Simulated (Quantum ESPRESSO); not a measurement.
# NiPt (P4/mmm) in Quantum ESPRESSO: reference runs

How does NiPt come out in PBEsol? The cell is run as given and disturbed.

All numbers are computed with Quantum ESPRESSO 7.5; they aren't measurements. Logs are shortened: lines on timing, memory, paths and dates and some standing lists are left out, and cuts for length are marked.

### 1 Starting point

Symmetry: P4/mmm, No. 123, tetragonal system. Conventional cell: a = 2.710 Å, b = 2.710 Å, c = 3.578 Å, α = 90.00°, β = 90.00°, γ = 90.00°. Pt (site symmetry 4/mmm) is surrounded by 8 Ni at 2.62 Å and 4 Pt at 2.71 Å. Ni (site symmetry 4/mmm) is surrounded by 8 Pt at 2.62 Å and 4 Ni at 2.71 Å.

The cell comes from a database or a generator and needn't be the stable form of this composition.

### 2 Single point, PBEsol, collinear spin, ferromagnetic start

File pw.in:

```
&CONTROL
  calculation = 'scf'
  prefix = 'pwscf'
  outdir = './tmp'
  pseudo_dir = './pseudo'
  tprnfor = .true.
  tstress = .true.
  disk_io = 'low'
/
&SYSTEM
  ibrav = 0
  celldm(1) = 8
  nat = 2
  ntyp = 2
  ecutwfc = 45
  ecutrho = 360
  nbnd = 28
  occupations = 'smearing'
  smearing = 'fd'
  degauss = 0.00367493
  nspin = 2
  starting_magnetization(1) = 0
  starting_magnetization(2) = 0.0556
/
&ELECTRONS
  conv_thr = 4d-10
  electron_maxstep = 120
  mixing_beta = 0.3
/
ATOMIC_SPECIES
Pt   195.0840 pt_pbesol_v1.4.uspp.F.UPF
Ni    58.6934 ni_pbesol_v1.4.uspp.F.UPF
CELL_PARAMETERS alat
  0.6401305031342   0.0000000000000   0.0000000000000
  0.0000000000000   0.6401305031342   0.0000000000000
  0.0000000000000   0.0000000000000   0.8452555982839
ATOMIC_POSITIONS crystal
Pt     0.0000000000    0.0000000000    0.0000000000
Ni     0.5000000000    0.5000000000    0.5000000000
K_POINTS automatic
10 10 8 0 0 0
```

File pp_density.in:

```
&INPUTPP
  prefix = 'pwscf'
  outdir = './tmp'
  filplot = 'density.dat'
  plot_num = 0
/
&PLOT
  nfile = 1
  filepp(1) = 'density.dat'
  iflag = 3
  output_format = 6
  fileout = 'density.cube'
/
```

File pp_potential.in:

```
&INPUTPP
  prefix = 'pwscf'
  outdir = './tmp'
  filplot = 'potential.dat'
  plot_num = 11
/
&PLOT
  nfile = 1
  filepp(1) = 'potential.dat'
  iflag = 3
  output_format = 6
  fileout = 'potential.cube'
/
```

File pp_spin.in:

```
&INPUTPP
  prefix = 'pwscf'
  outdir = './tmp'
  filplot = 'spin.dat'
  plot_num = 6
/
&PLOT
  nfile = 1
  filepp(1) = 'spin.dat'
  iflag = 3
  output_format = 6
  fileout = 'spin.cube'
/
```

Potentials or basis: GBRV 1.5 PBEsol.

Command:

```
$ OMP_NUM_THREADS=1 mpirun -n 2 pw.x -nk 2 -in pw.in > pw.out
$ OMP_NUM_THREADS=1 mpirun -n 1 pp.x -in pp_density.in > pp_density.out
$ OMP_NUM_THREADS=1 mpirun -n 1 pp.x -in pp_potential.in > pp_potential.out
$ OMP_NUM_THREADS=1 mpirun -n 1 pp.x -in pp_spin.in > pp_spin.out
```

pw.out:

```text
This program is part of the open-source Quantum ESPRESSO suite
     for quantum simulation of materials; please cite
[... 6 lines left out ...]
     using ibrav=0 with symmetry is DISCOURAGED, use correct ibrav instead

     K-points division:     npool     =       2
     Subspace diagonalization in iterative solution of the eigenvalue problem:
     a serial algorithm will be used

     G-vector sticks info
     --------------------
     sticks:   dense  smooth     PW     G-vecs:    dense   smooth      PW
     Sum         749     373    121                20461     7241    1369

     Using Slab Decomposition

     bravais-lattice index     =            0
     lattice parameter (alat)  =       8.0000  a.u.
     unit-cell volume          =     177.3352 (a.u.)^3
     number of atoms/cell      =            2
     number of atomic types    =            2
     number of electrons       =        34.00
     number of Kohn-Sham states=           28
     kinetic-energy cutoff     =      45.0000  Ry
     charge density cutoff     =     360.0000  Ry
     scf convergence threshold =      4.0E-10
     mixing beta               =       0.3000
     number of iterations used =            8  plain     mixing
     Exchange-correlation= SLA  PW   PSX  PSC
                           (   1   4  10   8   0   0   0)

     celldm(1)=   8.000000  celldm(2)=   0.000000  celldm(3)=   0.000000
     celldm(4)=   0.000000  celldm(5)=   0.000000  celldm(6)=   0.000000

     crystal axes: (cart. coord. in units of alat)
               a(1) = (   0.640131   0.000000   0.000000 )
               a(2) = (   0.000000   0.640131   0.000000 )
               a(3) = (   0.000000   0.000000   0.845256 )

     reciprocal axes: (cart. coord. in units 2 pi/alat)
               b(1) = (  1.562181  0.000000  0.000000 )
               b(2) = (  0.000000  1.562181  0.000000 )
               b(3) = (  0.000000  0.000000  1.183074 )

     PseudoPot. # 1 for Pt read from file:
     pt_pbesol_v1.4.uspp.F.UPF
     Pseudo is Ultrasoft + core correction, Zval = 16.0
     Generated by new atomic code, or converted to UPF format
     Using radial grid of  985 points,  6 beta functions with:
                l(1) =   0
                l(2) =   0
                l(3) =   1
                l(4) =   1
                l(5) =   2
                l(6) =   2
     Q(r) pseudized with  8 coefficients,  rinner =    1.300   1.300   1.300
                                                       1.300   1.300

     PseudoPot. # 2 for Ni read from file:
     ni_pbesol_v1.4.uspp.F.UPF
     Pseudo is Ultrasoft + core correction, Zval = 18.0
     Generated by new atomic code, or converted to UPF format
     Using radial grid of  865 points,  6 beta functions with:
                l(1) =   0
                l(2) =   0
                l(3) =   1
                l(4) =   1
                l(5) =   2
                l(6) =   2
     Q(r) pseudized with 10 coefficients,  rinner =    0.980   0.980   0.980
                                                       0.980   0.980

     atomic species   valence    mass     pseudopotential
     Pt               16.00   195.08400     Pt( 1.00)
     Ni               18.00    58.69340     Ni( 1.00)

     Starting magnetic structure
     atomic species   magnetization
     Pt              0.000
     Ni              0.056

     16 Sym. Ops., with inversion, found

   Cartesian axes

     site n.     atom                  positions (alat units)
         1        Pt     tau(   1) = (   0.0000000   0.0000000   0.0000000  )
         2        Ni     tau(   2) = (   0.3200653   0.3200653   0.4226278  )

     number of k points=   105  Fermi-Dirac smearing, width (Ry)=  0.0037

     Number of k-points >= 100: set verbosity='high' to print them.

     Dense  grid:    20461 G-vectors     FFT dimensions: (  32,  32,  45)

     Smooth grid:     7241 G-vectors     FFT dimensions: (  24,  24,  30)

     Check: negative core charge=   -0.000004
     Generating pointlists ...
     new r_m :   0.2554 (alat units)  2.0436 (a.u.) for type    1
     new r_m :   0.2554 (alat units)  2.0436 (a.u.) for type    2

     Initial potential from superposition of free atoms

     starting charge      31.5000, renormalised to      34.0000

     negative rho (up, down):  1.010E-01 1.010E-01
     Starting wfcs are   25 randomized atomic wfcs +    3 random wfcs

     Self-consistent Calculation

     iteration #  1     ecut=    45.00 Ry     beta= 0.30
     Davidson diagonalization with overlap
     ethr =  1.00E-02,  avg # of iterations =  5.4

     negative rho (up, down):  9.559E-02 9.552E-02

     total energy              =    -546.90465478 Ry
     estimated scf accuracy    <      24.61725858 Ry

     total magnetization       =     0.44 Bohr mag/cell
     absolute magnetization    =     0.48 Bohr mag/cell

     iteration #  2     ecut=    45.00 Ry     beta= 0.30
     Davidson diagonalization with overlap
     ethr =  1.00E-02,  avg # of iterations =  3.0

     negative rho (up, down):  9.196E-02 9.189E-02

     total energy              =    -552.48518634 Ry
     estimated scf accuracy    <      17.19465214 Ry

     total magnetization       =     0.04 Bohr mag/cell
     absolute magnetization    =     0.05 Bohr mag/cell

     iteration #  3     ecut=    45.00 Ry     beta= 0.30
     Davidson diagonalization with overlap
     ethr =  1.00E-02,  avg # of iterations =  2.0

     negative rho (up, down):  9.049E-02 9.006E-02

     total energy              =    -553.29448679 Ry
     estimated scf accuracy    <       1.28110073 Ry

     total magnetization       =     0.29 Bohr mag/cell
     absolute magnetization    =     0.33 Bohr mag/cell

     iteration #  4     ecut=    45.00 Ry     beta= 0.30
     Davidson diagonalization with overlap
     ethr =  3.77E-03,  avg # of iterations =  1.6

     negative rho (up, down):  9.041E-02 8.997E-02

     total energy              =    -553.37820227 Ry
     estimated scf accuracy    <       2.75790183 Ry

     total magnetization       =     1.02 Bohr mag/cell
     absolute magnetization    =     1.06 Bohr mag/cell

     iteration #  5     ecut=    45.00 Ry     beta= 0.30
     Davidson diagonalization with overlap
     ethr =  3.77E-03,  avg # of iterations =  1.0

     negative rho (up, down):  9.031E-02 8.948E-02

     total energy              =    -553.65374214 Ry
     estimated scf accuracy    <       0.08816496 Ry

     total magnetization       =     0.66 Bohr mag/cell
     absolute magnetization    =     0.70 Bohr mag/cell

     iteration #  6     ecut=    45.00 Ry     beta= 0.30
     Davidson diagonalization with overlap
     ethr =  2.59E-04,  avg # of iterations =  1.2

     negative rho (up, down):  8.997E-02 8.842E-02

     total energy              =    -553.65220035 Ry
     estimated scf accuracy    <       0.03585626 Ry

     total magnetization       =     0.72 Bohr mag/cell
     absolute magnetization    =     0.75 Bohr mag/cell

     iteration #  7     ecut=    45.00 Ry     beta= 0.30
     Davidson diagonalization with overlap
     ethr =  1.05E-04,  avg # of iterations =  1.2

     negative rho (up, down):  9.006E-02 8.808E-02

     total energy              =    -553.65064543 Ry
     estimated scf accuracy    <       0.00593054 Ry

     total magnetization       =     0.83 Bohr mag/cell
     absolute magnetization    =     0.88 Bohr mag/cell

     iteration #  8     ecut=    45.00 Ry     beta= 0.30
     Davidson diagonalization with overlap
     ethr =  1.74E-05,  avg # of iterations =  2.9

     negative rho (up, down):  8.999E-02 8.814E-02

     total energy              =    -553.65477385 Ry
     estimated scf accuracy    <       0.04243626 Ry

     total magnetization       =     1.03 Bohr mag/cell
     absolute magnetization    =     1.09 Bohr mag/cell

     iteration #  9     ecut=    45.00 Ry     beta= 0.30
     Davidson diagonalization with overlap
     ethr =  1.74E-05,  avg # of iterations =  1.0

     negative rho (up, down):  9.015E-02 8.768E-02

     total energy              =    -553.65532711 Ry
     estimated scf accuracy    <       0.02907773 Ry

     total magnetization       =     0.99 Bohr mag/cell
     absolute magnetization    =     1.04 Bohr mag/cell

     iteration # 10     ecut=    45.00 Ry     beta= 0.30
     Davidson diagonalization with overlap
     ethr =  1.74E-05,  avg # of iterations =  1.0
[... 37 lines left out ...]
     negative rho (up, down):  9.043E-02 8.745E-02

     total energy              =    -553.65370121 Ry
     estimated scf accuracy    <       0.00002827 Ry

     total magnetization       =     1.11 Bohr mag/cell
     absolute magnetization    =     1.19 Bohr mag/cell

     iteration # 14     ecut=    45.00 Ry     beta= 0.30
     Davidson diagonalization with overlap
     ethr =  8.31E-08,  avg # of iterations =  1.0

     negative rho (up, down):  9.055E-02 8.736E-02

     total energy              =    -553.65370492 Ry
     estimated scf accuracy    <       0.00003110 Ry

     total magnetization       =     1.11 Bohr mag/cell
     absolute magnetization    =     1.20 Bohr mag/cell

     iteration # 15     ecut=    45.00 Ry     beta= 0.30
     Davidson diagonalization with overlap
     ethr =  8.31E-08,  avg # of iterations =  2.0

     negative rho (up, down):  9.054E-02 8.736E-02

     total energy              =    -553.65372345 Ry
     estimated scf accuracy    <       0.00000084 Ry

     total magnetization       =     1.13 Bohr mag/cell
     absolute magnetization    =     1.22 Bohr mag/cell

     iteration # 16     ecut=    45.00 Ry     beta= 0.30
     Davidson diagonalization with overlap
     ethr =  2.46E-09,  avg # of iterations =  1.7

     negative rho (up, down):  9.054E-02 8.735E-02

     total energy              =    -553.65372348 Ry
     estimated scf accuracy    <       0.00000015 Ry

     total magnetization       =     1.13 Bohr mag/cell
     absolute magnetization    =     1.22 Bohr mag/cell

     iteration # 17     ecut=    45.00 Ry     beta= 0.30
     Davidson diagonalization with overlap
     ethr =  4.48E-10,  avg # of iterations =  2.0

     negative rho (up, down):  9.054E-02 8.735E-02

     total energy              =    -553.65372364 Ry
     estimated scf accuracy    <       0.00000002 Ry

     total magnetization       =     1.13 Bohr mag/cell
     absolute magnetization    =     1.22 Bohr mag/cell

     iteration # 18     ecut=    45.00 Ry     beta= 0.30
     Davidson diagonalization with overlap
     ethr =  5.15E-11,  avg # of iterations =  2.0

     negative rho (up, down):  9.054E-02 8.735E-02

     total energy              =    -553.65372365 Ry
     estimated scf accuracy    <          5.5E-10 Ry

     total magnetization       =     1.13 Bohr mag/cell
     absolute magnetization    =     1.22 Bohr mag/cell

     iteration # 19     ecut=    45.00 Ry     beta= 0.30
     Davidson diagonalization with overlap
     ethr =  1.62E-12,  avg # of iterations =  3.0

     negative rho (up, down):  9.054E-02 8.735E-02

     Magnetic moment per site  (integrated on atomic sphere of radius R)
     atom   1 (R=0.255)  charge= 13.5759  magn=  0.3676
     atom   2 (R=0.255)  charge= 16.9322  magn=  0.7968

     End of self-consistent calculation

     Number of k-points >= 100: set verbosity='high' to print the bands.

     the Fermi energy is    20.1038 ev

!    total energy              =    -553.65372366 Ry
     estimated scf accuracy    <          1.3E-10 Ry
     smearing contrib. (-TS)   =      -0.00181611 Ry
     internal energy E=F+TS    =    -553.65190754 Ry

     The total energy is F=E-TS. E is the sum of the following terms:
     one-electron contribution =    -225.93490557 Ry
     hartree contribution      =     139.18052097 Ry
     xc contribution           =     -91.86517851 Ry
     ewald contribution        =    -375.03234443 Ry

     total magnetization       =     1.13 Bohr mag/cell
     absolute magnetization    =     1.22 Bohr mag/cell

     convergence has been achieved in  19 iterations

     negative rho (up, down):  9.054E-02 8.735E-02

     Forces acting on atoms (cartesian axes, Ry/au):

     atom    1 type  1   force =     0.00000000    0.00000000    0.00000000
     atom    2 type  2   force =     0.00000000    0.00000000    0.00000000

     Total force =     0.000000     Total SCF correction =     0.000000

     Computing stress (Cartesian axis) and pressure

     negative rho (up, down):  9.054E-02 8.735E-02
          total   stress  (Ry/bohr**3)                   (kbar)     P=      -59.28
  -0.00041924   0.00000000   0.00000000          -61.67        0.00        0.00
   0.00000000  -0.00041924   0.00000000            0.00      -61.67        0.00
   0.00000000   0.00000000  -0.00037052            0.00        0.00      -54.51

=------------------------------------------------------------------------------=
   JOB DONE.
=------------------------------------------------------------------------------=
```

Run time: 64 s. Hardware: 2 MPI ranks of Arm Neoverse V2, shared host; peak memory 0.26 GiB.

Results:

```yaml
Free_energy: -7532.8427 eV
Pressure: -5.9 GPa
Band_gap_on_the_k_mesh: none (metal or under the smearing width)
Net_moment: 1.13 μB per cell
Absolute_moment: 1.22 μB per cell
Site_moments: Pt +0.37; Ni +0.80 μB
Valence_electrons_inside_the_program's_atomic_spheres: Pt 13.58; Ni 16.93
```

Levels at points of the mesh, in eV from the Fermi level:
Spin up:
| k point | band 16 | band 17 | band 18 | band 19 | band 20 | band 21 |
| --- | --- | --- | --- | --- | --- | --- |
| (0.00, 0.00, 0.00) | -0.25 | -0.14 | -0.14 | 2.95 | 10.74 | 11.60 |
| (0.00, 0.00, -0.50) | -1.91 | -1.82 | -1.35 | -0.71 | 15.62 | 16.25 |
| (0.00, -0.50, 0.00) | -1.75 | -1.49 | 0.15 | 2.24 | 10.87 | 11.27 |
| (0.00, -0.50, -0.50) | -0.47 | -0.37 | -0.18 | -0.14 | 5.02 | 6.92 |
| (-0.50, -0.50, 0.00) | -0.16 | 0.73 | 1.52 | 1.52 | 7.79 | 9.71 |
| (-0.50, -0.50, -0.50) | -0.87 | 0.73 | 7.08 | 7.09 | 7.09 | 8.45 |
Spin down:
```csv
k point,band 13,band 14,band 15,band 16,band 17,band 18,band 19,band 20,band 21,band 22
"(0.00, 0.00, 0.00)",-1.64,-1.14,-0.56,0.27,0.59,0.59,2.98,10.97,11.66,11.66
"(0.00, 0.00, -0.50)",-1.85,-1.85,-1.16,-0.96,-0.96,-0.47,-0.46,15.81,16.34,16.71
"(0.00, -0.50, 0.00)",-2.00,-2.00,-1.20,-1.10,-0.78,0.85,2.48,11.05,11.52,13.92
"(0.00, -0.50, -0.50)",-1.54,-0.47,-0.35,-0.07,0.29,0.37,0.50,5.41,7.18,16.68
"(-0.50, -0.50, 0.00)",0.01,0.38,0.66,0.66,1.04,1.55,1.55,8.08,9.94,11.33
"(-0.50, -0.50, -0.50)",-2.20,-1.16,-0.82,0.02,1.05,7.29,7.36,7.36,8.73,9.13
```

The run has no spin-orbit coupling, so splittings on Pt are missing.

(Continued in part 2 of 2.)
